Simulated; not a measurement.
AgI (Iodargyrite): the effect of Hubbard term

The system is AgI (Iodargyrite).

```
I Ag
1.0
     4.59000    0.00000    0.00000
    -2.29500    3.97506    0.00000
     0.00000    0.00000    7.52000
I Ag
2 2
Direct
  0.33333 0.66667 0.50000
  0.66667 0.33333 0.00000
  0.33333 0.66667 0.13000
  0.66667 0.33333 0.63000
```

Alike in all runs:

| Property | Result |
| --- | --- |
| Program | unnamed code |
| Task | density of states |
| Functional | PBEsol |
| Potentials or basis | all-electron LAPW, scalar-relativistic |
| Cutoff | 236 eV (chosen from the basis error) |
| Basis error allowed | 0.002 eV/atom |
| k mesh | 7 × 7 × 4 |
| Occupations | fermi-dirac, width 0.05 eV |
| Spin | no spin polarisation |

One run gave: gap on the mesh 1.94 eV; pressure 0.3 GPa; largest force 0.10 eV/Å. Which Hubbard term did it use?
A. Ag d U = 6 eV
B. Ag d U = 4 eV
C. Ag d U = 8 eV
D. Ag d U = 2 eV
E. none

C.

| Hubbard term | gap on the mesh (eV) | pressure (GPa) | largest force (eV/Å) |
| --- | --- | --- | --- |
| none | 1.24 | -0.7 | 0.08 |
| Ag d U = 2 eV | 1.49 | -0.4 | 0.09 |
| Ag d U = 4 eV | 1.68 | -0.1 | 0.09 |
| Ag d U = 6 eV | 1.82 | 0.1 | 0.10 |
| Ag d U = 8 eV | 1.94 | 0.3 | 0.10 |

Caveats: spin-orbit coupling is left out, which moves the levels of the heavy elements; U is the effective U less J, on atomic orbitals that reach past the spheres (some runs).

A gap of «none» marks a metal or a gap under the smearing width.

Run times: 5 timed runs behind this (inputs of 4 atoms) needed 55 to 70 s of wall time each (median 65 s), on 2 threads of Intel Xeon at 2.5 GHz (Skylake/Cascade Lake). Launch command: `dft run input.yaml --threads 2 --pin off --max-ram 8192MiB --backend cpu --events-out ev --progress --plain --runs-dir out`. The hosts were shared, and the program was a development build.
